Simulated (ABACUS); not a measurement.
# LiAg (Pm-3m) in ABACUS: equation of state

How stiff is LiAg in PBE, and what volume does it want? The cell is scaled to several volumes.

Everything below comes from runs of ABACUS 3.10.1. Logs are shortened: lines on timing, memory, paths and dates and some standing lists are left out, and cuts for length are marked.

## 1. The crystal as given

Symmetry: Pm-3m, No. 221, cubic system. Conventional cell: a = 3.168 Å, b = 3.168 Å, c = 3.168 Å, α = 90.00°, β = 90.00°, γ = 90.00°. Ag (site symmetry m-3m) has 8 Li at 2.74 Å as nearest neighbours. Li (site symmetry m-3m) is surrounded by 8 Ag at 2.74 Å.

## 2. Equation of state, PBE, 14.94 Å³/atom (volume scaled by 0.94)

The input, INPUT:

```
INPUT_PARAMETERS
suffix              LiAg
calculation         scf
basis_type          pw
pseudo_dir          ./
symmetry            1
dft_functional      pbe
ecutwfc             82
pseudo_rcut         10
nspin               1
nbands              15
ks_solver           dav
smearing_method     fd
smearing_sigma      0.00367493
scf_thr             1e-08
scf_nmax            100
mixing_type         broyden
mixing_beta         0.7
cal_force           1
cal_stress          1
kpar                4
```

The input, STRU:

```
ATOMIC_SPECIES
Ag 107.8682 Ag.upf
Li 6.9400 Li.upf

LATTICE_CONSTANT
1.8897261246

LATTICE_VECTORS
3.1033287924 0.0000000000 0.0000000000
0.0000000000 3.1033287924 0.0000000000
0.0000000000 0.0000000000 3.1033287924

ATOMIC_POSITIONS
Direct

Ag
0.0
1
0.5000000000 0.5000000000 0.5000000000 1 1 1

Li
0.0
1
0.0000000000 0.0000000000 0.0000000000 1 1 1
```

The input, KPT:

```
K_POINTS
0
Gamma
8 8 8 0 0 0
```

Potentials or basis: PseudoDojo NC SR 0.4.1 PBE standard, plane waves.

Command:

```
> OMP_NUM_THREADS=1 mpirun -np 4 abacus > log
```

running log:

```text
ABACUS v3.10.1

               Atomic-orbital Based Ab-initio Computation at UStc

 ------------------------------------------------------------------------------------

 READING GENERAL INFORMATION
                           global_out_dir = OUT.LiAg/
                           global_in_card = INPUT
                               pseudo_dir = ./
                              orbital_dir =
                                    DSIZE = 4
                                    GSIZE = 1

 READING UNITCELL INFORMATION
                                    ntype = 2
                  lattice constant (Bohr) = 1.88973
              lattice constant (Angstrom) = 1

 READING ATOM TYPE 1
                               atom label = Ag
                      L=0, number of zeta = 1
                      L=1, number of zeta = 1
                      L=2, number of zeta = 1
             number of atom for this type = 1

 READING ATOM TYPE 2
                               atom label = Li
                      L=0, number of zeta = 1
                      L=1, number of zeta = 1
                      L=2, number of zeta = 1
             number of atom for this type = 1

                        TOTAL ATOM NUMBER = 2
DIRECT COORDINATES
    atom                   x                   y                   z     mag                  vx                  vy                  vz
taud_Ag1            0.5000000000        0.5000000000        0.5000000000  0.0000        0.0000000000        0.0000000000        0.0000000000
taud_Li1            0.0000000000        0.0000000000        0.0000000000  0.0000        0.0000000000        0.0000000000        0.0000000000

                          Volume (Bohr^3) = 201.688
                             Volume (A^3) = 29.887

 Lattice vectors: (Cartesian coordinate: in unit of a_0)
             +3.10333                  +0                  +0
                   +0            +3.10333                  +0
                   +0                  +0            +3.10333
 Reciprocal vectors: (Cartesian coordinate: in unit of 2 pi/a_0)
            +0.322235                  -0                  +0
                   -0           +0.322235                  -0
                   +0                  -0           +0.322235
 The esolver type has been set to : ksdft_pw

                PAO radial cut off (Bohr) = 10

 Read in pseudopotential file is Ag.upf
                     pseudopotential type = NC
          exchange-correlation functional = PBE
                 nonlocal core correction = 1
                        valence electrons = 19
                                     lmax = 2
                           number of zeta = 4
                     number of projectors = 6
                           L of projector = 0
                           L of projector = 0
                           L of projector = 1
                           L of projector = 1
                           L of projector = 2
                           L of projector = 2
                PAO radial cut off (Bohr) = 10

 Read in pseudopotential file is Li.upf
                     pseudopotential type = NC
          exchange-correlation functional = PBE
                 nonlocal core correction = 0
                        valence electrons = 3
                                     lmax = 1
                           number of zeta = 2
                     number of projectors = 4
                           L of projector = 0
                           L of projector = 0
                           L of projector = 1
                           L of projector = 1
     initial pseudo atomic orbital number = 12

 SETUP THE ELECTRONS NUMBER
            electron number of element Ag = 19
      total electron number of element Ag = 19
            electron number of element Li = 3
      total electron number of element Li = 3
            AUTOSET number of electrons:  = 22
                           occupied bands = 11
                                   NBANDS = 15
                                   NLOCAL = 18

%%%%%%%%%%%%%%%%%%%%%%%%%%%%%%%%%%%%%%%%%%%%%%%%%%%%%%%%%%%%%%%%%%%%%%%%%%%%%%%%%%%%%%%%%%%%%%%%%%%%%%%%%%
 Warning: the number of valence electrons in pseudopotential > 11 for Ag: [Kr] 4d10 5s1
 Warning: the number of valence electrons in pseudopotential > 1 for Li: [He] 2s1
 Pseudopotentials with additional electrons can yield (more) accurate outcomes, but may be less efficient.
 If you're confident that your chosen pseudopotential is appropriate, you can safely ignore this warning.
%%%%%%%%%%%%%%%%%%%%%%%%%%%%%%%%%%%%%%%%%%%%%%%%%%%%%%%%%%%%%%%%%%%%%%%%%%%%%%%%%%%%%%%%%%%%%%%%%%%%%%%%%%

 SETUP THE PLANE WAVE BASIS
 energy cutoff for charge/potential (unit:Ry) = 328
            fft grid for charge/potential = [ 36, 36, 36 ]
                        fft grid division = [ 1, 1, 1 ]
        big fft grid for charge/potential = [ 36, 36, 36 ]
                                     nbxx = 46656
                                     nrxx = 46656

 SETUP PLANE WAVES FOR CHARGE/POTENTIAL
                    number of plane waves = 20197
                         number of sticks = 885
[... 63 lines left out ...]
K-POINTS REDUCTION ACCORDING TO SYMMETRY
     IBZ    DIRECT_X    DIRECT_Y    DIRECT_Z  WEIGHT  ibz2bz
       1  0.00000000  0.00000000  0.00000000  0.0020       0
       2  0.12500000  0.00000000  0.00000000  0.0117       1
       3  0.25000000  0.00000000  0.00000000  0.0117       2
       4  0.37500000  0.00000000  0.00000000  0.0117       3
       5  0.50000000  0.00000000  0.00000000  0.0059       4
       6  0.12500000  0.12500000  0.00000000  0.0234       9
[... 22 lines left out ...]
      29  0.37500000  0.37500000  0.25000000  0.0469     155
      30  0.50000000  0.37500000  0.25000000  0.0469     156
[... 5 further k points ...]

                               nkstot now = 35
[... K-POINTS DIRECT COORDINATES: 35 rows ...]

           k-point number in this process = 9
       minimum distributed K point number = 8
[... stars of the k points ...]

[... K-POINTS CARTESIAN COORDINATES: 9 rows ...]

[... K-POINTS DIRECT COORDINATES: 9 rows ...]

 SETUP PLANE WAVES FOR WAVE FUNCTIONS
     energy cutoff for wavefunc (unit:Ry) = 82
              fft grid for wave functions = [ 36, 36, 36 ]
                    number of plane waves = 2969
                         number of sticks = 249

 PARALLEL PW FOR WAVE FUNCTIONS
     PROC   COLUMNS(POT)             PW
        1            249           2969
 --------------- sum -------------------
        1            249           2969

 SETUP NONLOCAL PSEUDOPOTENTIALS IN PLANE WAVE BASIS
 Ag non-local projectors:
 projector 1 L=0
 projector 2 L=0
 projector 3 L=1
 projector 4 L=1
 projector 5 L=2
 projector 6 L=2
 Li non-local projectors:
 projector 1 L=0
 projector 2 L=0
 projector 3 L=1
 projector 4 L=1
      TOTAL NUMBER OF NONLOCAL PROJECTORS = 26

 Init Non-Local PseudoPotential table :
 Init Non-Local-Pseudopotential done.

                                     npwx = 2560

 Make real space PAO into reciprocal space.
       max mesh points in Pseudopotential = 1001
     dq(describe PAO in reciprocal space) = 0.01
                                    max q = 1091

 number of pseudo atomic orbitals for Ag is 4
WARNING: norm of atomic wavefunction # 4 of atomic type Ag is 0.999773, renormalized

 number of pseudo atomic orbitals for Li is 2
WARNING: norm of atomic wavefunction # 2 of atomic type Li is 0.997717, renormalized

 -------------------------------------------
 SELF-CONSISTENT
 -------------------------------------------
                                 init_chg = atomic

 PW ALGORITHM --------------- ION=   1  ELEC=   1--------------------------------
 Notice: Threshold on eigenvalues was too large.
 hsover_error=0.22 > DRHO=0.178394
 Origin diag ethr = 0.01
 New diag ethr = 0.000810881

 Density error is 0.183096990013
                          Error Threshold = 0.000810881040706
----------------------------------------------------------
     Energy           Rydberg                 eV
----------------------------------------------------------
 E_KohnSham     -324.3928289527      -4413.5908640966
 E_Harris       -331.5512409455      -4510.9860558292
 E_Fermi        0.8316713563         11.3154693093
----------------------------------------------------------
[... 75 lines left out ...]
 Density error is 7.96620505329e-10
                          Error Threshold = 1.91624209833e-10
----------------------------------------------------------
     Energy           Rydberg                 eV
----------------------------------------------------------
 E_KohnSham     -324.4795891377      -4414.7712969713
 E_KS(sigma->0) -324.4794553748      -4414.7694770346
 E_Harris       -324.4792554353      -4414.7667567169
 E_band         -30.6987972094       -417.6785637946
 E_one_elec     -172.7581889254      -2350.4957455461
 E_Hartree      92.5960278895        1259.8335914647
 E_xc           -49.7170832278       -676.4356198383
 E_Ewald        -194.6000773483      -2647.6698831781
 E_entropy(-TS) -0.0002675257        -0.0036398735
 E_descf        0.0000000000         0.0000000000
 E_exx          0.0000000000         0.0000000000
 E_Fermi        0.8057243864         10.9624426722
----------------------------------------------------------

 charge density convergence is achieved
 final etot is -4414.771297 eV
 EFERMI = 10.962442672 eV

 STATE ENERGY(eV) AND OCCUPATIONS    NSPIN == 1
 1/9 kpoint (Cartesian) = 0.0000 0.0000 0.0000 (2517 pws)
       1       -81.1458     0.00390625
       2       -44.5937     0.00390625
       3       -44.5937     0.00390625
       4       -44.5937     0.00390625
       5       -34.6098     0.00390625
       6        4.76670     0.00390625
       7        5.58542     0.00390625
       8        5.58542     0.00390625
       9        7.14146     0.00390625
      10        7.14146     0.00390625
      11        7.14146     0.00390625
      12        18.1844    7.29447e-66
      13        18.1844    7.29447e-66
      14        18.1844    7.29447e-66
      15        23.1232        0.00000
[... 71 lines left out ...]
       2       -44.5988      0.0468750
       3       -44.5986      0.0468750
       4       -44.5929      0.0468750
       5       -34.6078      0.0468750
       6        5.18065      0.0468750
       7        5.71416      0.0468750
       8        5.77269      0.0468750
       9        6.95397      0.0468750
      10        7.04109      0.0468750
      11        7.07474      0.0468750
      12        16.5534    1.28384e-50
      13        17.6042    9.57991e-60
      14        18.9156    3.89434e-71
      15        23.7797        0.00000

[... levels at 3 further k points ...]

------------------------------------------------------------------------------------------
 TOTAL-FORCE (eV/Angstrom)
------------------------------------------------------------------------------------------
                       Ag1         0.0000000000         0.0000000000         0.0000000000
                       Li1         0.0000000000         0.0000000000         0.0000000000
------------------------------------------------------------------------------------------

----------------------------------------------------------------
 TOTAL-STRESS (KBAR)
----------------------------------------------------------------
        34.3746882449         0.0000000000         0.0000000000
         0.0000000000        34.3746882449         0.0000000000
         0.0000000000         0.0000000000        34.3746882449
----------------------------------------------------------------
 TOTAL-PRESSURE: 34.374688 KBAR

 --------------------------------------------
 !FINAL_ETOT_IS -4414.7712969713084021 eV
 --------------------------------------------
```

Run time: 4.8 s. Hardware: 4 MPI ranks of Intel Xeon Platinum 8488C (Sapphire Rapids), shared host; peak memory 0.32 GiB.

Results:

```yaml
Free_energy: -4414.7713 eV
Pressure: 3.4 GPa
Band_gap_on_the_k_mesh: none (metal or under the smearing width)
```

(Part 1 of 2 ends here.)
